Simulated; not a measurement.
## TaRu: Fe on a Ru site

Theory: DFT PBE, scalar-relativistic, plane waves, PAW. Settings: 420 eV cutoff, 4×4×4 k-mesh, Gaussian smearing of 0.10 eV, collinear spin.

Host crystal, relaxed:

```
Ta Ru
1.0
     3.05634    0.00000    0.00000
     0.00000    3.05634    0.00000
     0.00000    0.00000    3.42260
Ta Ru
1 1
Direct
  0.50000 0.50000 0.50000
  0.00000 0.00000 0.00000
```

Supercell of 32 atoms, rows in host cell vectors: -2 -2 0; 2 -2 0; 0 2 2. Atoms relax at the host's cell, keeping the symmetry that the supercell leaves at the site. The cell is small, so energies carry finite-size errors of tenths of an eV. The host is a metal.

Spin-orbit coupling is left out, which matters for the bands and energies of heavy elements.

Defect: Fe on a Ru site at (0.000, 0.000, 0.000) of the host cell, charge 0.

(1) Give the relaxed supercell.

Results:

(1)
```xyz
32
Lattice="-6.1127 -6.1127 0.0000 6.1127 -6.1127 0.0000 0.0000 6.1127 6.8452" Properties=species:S:1:pos:R:3 pbc="T T T"
Ta   -1.5124   -4.6003    1.6814
Ta   -1.5310   -1.5310    1.7214
Ta   -1.5124   -1.5124    5.1638
Ta   -1.5124    1.5124    5.1638
Ta    1.5124   -7.6251    1.6814
Ta    1.5124   -4.6003    1.6814
Ta    1.5310   -4.5817    5.1238
Ta    1.5310   -1.5310    1.7214
Ta    1.5124   -1.5124    5.1638
Ta   -4.5817   -4.5817    1.7214
Ta    1.5124    1.5124    5.1638
Ta   -4.5817   -1.5310    5.1238
Ta    4.5817   -4.5817    1.7214
Ta   -1.5124   -7.6251    1.6814
Ta    4.5817   -1.5310    5.1238
Ta   -1.5310   -4.5817    5.1238
Fe    0.0000   -6.1127    0.0000
Ru    0.0000   -3.0495    0.0000
Ru    0.0000   -3.0563    3.4226
Ru    0.0000    0.0000    3.4462
Ru   -3.0563   -3.0563    0.0000
Ru    3.0632   -6.1127    0.0000
Ru   -3.0563    0.0000    3.4226
Ru    3.0563   -3.0563    0.0000
Ru    3.0563   -3.0563    3.4226
Ru   -3.0632   -6.1127    0.0000
Ru    3.0563    0.0000    3.4226
Ru   -3.0563   -3.0563    3.4226
Ru    0.0000    0.0000    0.0000
Ru    0.0000   -9.1758    0.0000
Ru    0.0000    3.0563    3.4226
Ru    0.0000   -6.1127    3.3990
```
Around the defect: 8 Ta at 2.72 Å. The run ended with a moment of 1.00 μB, which may not be the ground spin state.

Wall times with 32 atoms in the input, where recorded: PBE single point, 73 s on 4 threads of Arm Neoverse N1; PBE relaxation, 11 min on 4 threads of Arm Neoverse V2. Launch command: `dft run input.yaml --threads 4 --pin off --max-ram 10240MiB --backend cpu --events-out ev --progress --plain --runs-dir out`. This isn't a like-for-like benchmark. The machines were shared, and the program was a development build.
